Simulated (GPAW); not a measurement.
Wanted: an ASE script for a GPAW 26.7.0 run.

- Task: single point
- Functional: HSE06
- Potentials or basis: GPAW PAW data sets (gpaw-data 1.2.1)
- Cutoff: 450 eV
- Basis: pw
- k mesh: 6 × 6 × 6
- Occupations: fermi-dirac, width 0.05 eV
- Spin: no spin polarisation
- Maxiter: 60
- Ranks: 8

Crystal: AlAs.

```xyz
2
Lattice="0.0000 2.8304 2.8304 2.8304 0.0000 2.8304 2.8304 2.8304 0.0000" Properties=species:S:1:pos:R:3 pbc="T T T"
As    4.2456    4.2456    4.2456
Al    0.0000    0.0000    0.0000
```

The input as run:

run.py

```python
from ase import Atoms
from ase.dft.bandgap import bandgap
from ase.io import write
from ase.parallel import parprint
from gpaw import GPAW, PW

atoms = Atoms(['As', 'Al'],
              cell=[[0.0, 2.8304, 2.8304],
                    [2.8304, 0.0, 2.8304],
                    [2.8304, 2.8304, 0.0]],
              scaled_positions=[[0.75, 0.75, 0.75],
                                [0.0, 0.0, 0.0]],
              pbc=True)

calc = GPAW(mode=PW(450),
            xc='HSE06',
            kpts={'size': (6, 6, 6), 'gamma': True},
            occupations={'name': 'fermi-dirac', 'width': 0.05},
            nbands=9,
            convergence={'density': 1e-05, 'energy': 1e-05},
            maxiter=60,
            txt='gpaw.txt')
atoms.calc = calc
energy = atoms.get_potential_energy()
forces = atoms.get_forces()
calc.write('gs.gpw')
write('result.traj', atoms)
parprint(f'Energy: {energy:.6f} eV')
parprint('Forces (eV/A):')
parprint(forces.round(4))
parprint('Fermi level:', round(calc.get_fermi_level(), 4), 'eV')
parprint(f'Gap: {bandgap(calc)[0]:.4f} eV, direct: {bandgap(calc, direct=True)[0]:.4f} eV')
```

Potentials or basis: GPAW PAW data sets (gpaw-data 1.2.1), pw.

The run is started by

```console
$ OMP_NUM_THREADS=1 mpirun -n 8 gpaw python run.py
```

It gave:

| Quantity | Value |
| --- | --- |
| Band gap on the k mesh | 2.10 eV, indirect (least direct gap 2.89 eV) |

Caveat: the PAW data sets were made with another functional, which shifts forces and pressure a little.

Wall time 7.1 min on 8 MPI ranks on AMD EPYC (Zen 3) (shared host), peak memory 0.18 GiB a rank.
